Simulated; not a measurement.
A plane-wave DFT run (scalar-relativistic PAW potentials unless the input names others): input and command.

```yaml
crystal:
  lattice:
    - [-5.399206, 5.39911, -0.007456]
    - [-0.108895, 5.29767, -5.617412]
    - [-5.297862, 0.1088, -5.617507]
  atoms:
    - { symbol: Cu, position: [0.9931186772, 0.0163184803, 0.0174822514] }
    - { symbol: Cu, position: [0.4863327721, 0.5049780176, 0.5061006118] }
    - { symbol: Cu, position: [0.2505422817, 0.7544579002, 0.2484574966] }
    - { symbol: V, position: [0.7682259305, 0.2240010437, 0.7362035937] }
    - { symbol: Cu, position: [0.2513846272, 0.2468401933, 0.7560962218] }
    - { symbol: V, position: [0.7681156068, 0.7350584887, 0.2251602602] }
    - { symbol: Cu, position: [0.1256070965, 0.7757918692, 0.776634398] }
    - { symbol: Cu, position: [0.8136796799, 0.2753841501, 0.2762479731] }
    - { symbol: S, position: [0.6304375806, 0.6325524203, 0.1182725262] }
    - { symbol: S, position: [0.1141903976, 0.1298034365, 0.6283659429] }
    - { symbol: S, position: [0.1209818524, 0.6148214254, 0.6164415508] }
    - { symbol: S, position: [0.6368529304, 0.1072259125, 0.1082968649] }
    - { symbol: S, position: [0.6308135491, 0.1169359583, 0.6336209457] }
    - { symbol: S, position: [0.1141066305, 0.6270351659, 0.1308545115] }
    - { symbol: S, position: [0.6589049248, 0.596844327, 0.597988634] }
    - { symbol: S, position: [0.1474162453, 0.1211270672, 0.1227789099] }
basis:
  ecutwfc: 420
kpoints:
  mp_grid: { grid: [5, 6, 6] }
hamiltonian:
  xc: pbe
scf:
  occupations: { method: fixed }
  max_iter: 80
output:
  forces: true
  eigenvalues: true
  stress: true
```

```bash
dft run input.yaml --threads 4 --pin off --max-ram 9216MiB --backend cpu --events-out ev --progress --plain --runs-dir out
```

Abridged log:
```
Basis set: ecut = 420 eV, 6131 PW (Γ), exchange–correlation on 108×108×108 points (8 copies of the dense FFT grid, shifted against one another)
Bands: 113, of which v1, the nominal top of the filled ones, is band 94 counted from 1 (93 counted from 0)
Symmetry: 1 space group operations
k-points: 92 of 180 (time reversal used)
SCF iter   1: F=—  HF=-52798.675225 eV  |F-HF|=—  |Δ(HF+E_count)|=         —  Δρ=7.46e-3  dr2=2.32e-1  ethr=1.77e-3  ⟨swp⟩=5.0  Hψ=33708  notcnv=0  defer=1547
SCF iter   2: F=—  HF=-52798.732100 eV  |F-HF|=—  |Δ(HF+E_count)|=   5.69e-2  Δρ=2.18e-2  dr2=2.11e0  ethr=1.24e-4  ⟨swp⟩=2.5  Hψ=18051  notcnv=0  defer=1536
SCF iter   3: F=—  HF=-52798.680576 eV  |F-HF|=—  |Δ(HF+E_count)|=   5.15e-2  Δρ=1.20e-2  dr2=8.02e-1  ethr=1.24e-4  ⟨swp⟩=2.2  Hψ=14100  notcnv=0  defer=1469
SCF iter   4: F=—  HF=-52798.656000 eV  |F-HF|=—  |Δ(HF+E_count)|=   2.46e-2  Δρ=4.19e-3  dr2=7.78e-2  ethr=1.24e-4  ⟨swp⟩=2.0  Hψ=11023  notcnv=0  defer=1564
SCF iter   5: F=—  HF=-52798.651871 eV  |F-HF|=—  |Δ(HF+E_count)|=   4.13e-3  Δρ=8.60e-4  dr2=2.97e-3  ethr=4.14e-5  ⟨swp⟩=2.0  Hψ=9849  notcnv=0  defer=1564
SCF iter   6: F=—  HF=-52798.652190 eV  |F-HF|=—  |Δ(HF+E_count)|=   3.19e-4  Δρ=1.07e-3  dr2=2.69e-3  ethr=1.58e-6  ⟨swp⟩=2.0  Hψ=16285  notcnv=0  defer=1564
SCF iter   7: F=—  HF=-52798.651913 eV  |F-HF|=—  |Δ(HF+E_count)|=   2.77e-4  Δρ=4.28e-4  dr2=5.01e-4  ethr=1.43e-6  ⟨swp⟩=2.0  Hψ=14948  notcnv=0  defer=1471
SCF iter   8: F=—  HF=-52798.651946 eV  |F-HF|=—  |Δ(HF+E_count)|=   3.35e-5  Δρ=4.56e-4  dr2=8.59e-4  ethr=2.66e-7  ⟨swp⟩=2.0  Hψ=13884  notcnv=0  defer=1202
   ...
SCF iter  13: F=—  HF=-52798.651908 eV  |F-HF|=—  |Δ(HF+E_count)|=   3.96e-8  Δρ=4.35e-5  dr2=5.74e-6  ethr=4.18e-9  ⟨swp⟩=2.0  Hψ=17717  notcnv=0  defer=1138
SCF iter  14: F=—  HF=-52798.651908 eV  |F-HF|=—  |Δ(HF+E_count)|=   1.58e-7  Δρ=2.16e-5  dr2=2.51e-6  ethr=3.06e-9  ⟨swp⟩=2.0  Hψ=11595  notcnv=0  defer=1138
SCF iter  15: F=—  HF=-52798.651908 eV  |F-HF|=—  |Δ(HF+E_count)|=   3.51e-8  Δρ=1.14e-5  dr2=2.74e-7  ethr=1.33e-9  ⟨swp⟩=1.0  Hψ=9258  notcnv=0  defer=1138
SCF iter  16: F=—  HF=-52798.651908 eV  |F-HF|=—  |Δ(HF+E_count)|=   8.89e-8  Δρ=8.07e-6  dr2=2.47e-7  ethr=1.46e-10  ⟨swp⟩=2.0  Hψ=12788  notcnv=0  defer=1138
SCF iter  17: F=—  HF=-52798.651908 eV  |F-HF|=—  |Δ(HF+E_count)|=   2.51e-7  Δρ=1.92e-5  dr2=1.06e-6  ethr=1.32e-10  ⟨swp⟩=2.0  Hψ=14226  notcnv=0  defer=1138  recentre
SCF iter  18: F=—  HF=-52798.651908 eV  |F-HF|=—  |Δ(HF+E_count)|=   6.34e-8  Δρ=9.94e-6  dr2=4.44e-7  ethr=1.32e-10  ⟨swp⟩=2.0  Hψ=17630  notcnv=0  defer=1138
SCF iter  19: F=—  HF=-52798.651908 eV  |F-HF|=—  |Δ(HF+E_count)|=   6.58e-9  Δρ=7.72e-6  dr2=2.95e-7  ethr=1.32e-10  ⟨swp⟩=2.0  Hψ=12327  notcnv=0  defer=1138
SCF iter  20: F=-52798.651908 eV  HF=-52798.651908 eV  |F-HF|=1.71e-8  |Δ(HF+E_count)|=   7.49e-9  Δρ=3.25e-6  dr2=3.11e-8  ethr=5.32e-11  ⟨swp⟩=9.6  Hψ=46012  notcnv=0
SCF 1 converged in 20 iterations: F = -52798.651908 eV  dr2 = 3.11e-8
SCF converged after 20 iterations
Free energy (F): -52798.651908 eV
Harris-Foulkes:  -52798.651908 eV  (|F-HF|=1.71e-8)
Internal energy: -52798.651908 eV  (E = F + TS)
E sigma→0 (E₀):  -52798.651908 eV
Fermi energy:    7.718371 eV
--- Forces (eV/Å), atoms counted from 1 ---
  atom   1  Cu    -0.00579475     0.00781914     0.04038608
  atom   2  Cu    -0.00638474     0.00669655    -0.03034791
  atom   3  Cu     0.00949078    -0.00826481     0.01311905
  atom   4  V      0.02184360     0.04950188    -0.24982700
  atom   5  Cu     0.01101510    -0.01380817     0.01263732
  atom   6  V     -0.04937932    -0.01970366    -0.24931547
  atom   7  Cu    -0.01703030     0.01620181    -0.04666567
  atom   8  Cu    -0.00003913    -0.00072994     0.00224498
  atom   9  S     -0.02901493     0.02224733    -0.00717821
  atom  10  S      0.02409621     0.02012672    -0.01291814
  atom  11  S      0.05847291    -0.05797768     0.04946806
  atom  12  S      0.02404339    -0.02658618     0.27435302
  atom  13  S     -0.02220141     0.02838887    -0.00773065
  atom  14  S     -0.01951960    -0.02629248    -0.01513416
  atom  15  S     -0.00296181     0.00425248     0.16586597
  atom  16  S      0.00336531    -0.00187366     0.06102475
--- Stress (GPa, compression-positive) ---
        0.264624       0.590519      -0.140057
        0.590519       0.265691       0.140922
       -0.140056       0.140922      -0.365921
  P = ⅓ Tr σ = 0.0548 GPa (0.548 kbar)
```

Q: What is wrong with this input?

A: The fault is fixed occupations on a metal: they fill the same number of bands at every k-point, while the true filling differs from point to point (scf.occupations: {"method": "gaussian", "width": 0.1} → {"method": "fixed"}, the first being the value of the sound run). Setting it back cures it. The run converged all the same, with an energy at zero smearing 2.27 meV/atom above the reference's, pressure 0.05 GPa, largest force 0.277 eV/Å, no gap on the mesh, so convergence alone doesn't show that an input is right. A reference run from the same start on usual settings converged with pressure 0.02 GPa, largest force 0.172 eV/Å, no gap on the mesh.

It took 4.3 min on 4 threads of Arm Neoverse V1, with other jobs on the host, peak memory 2.4 GiB.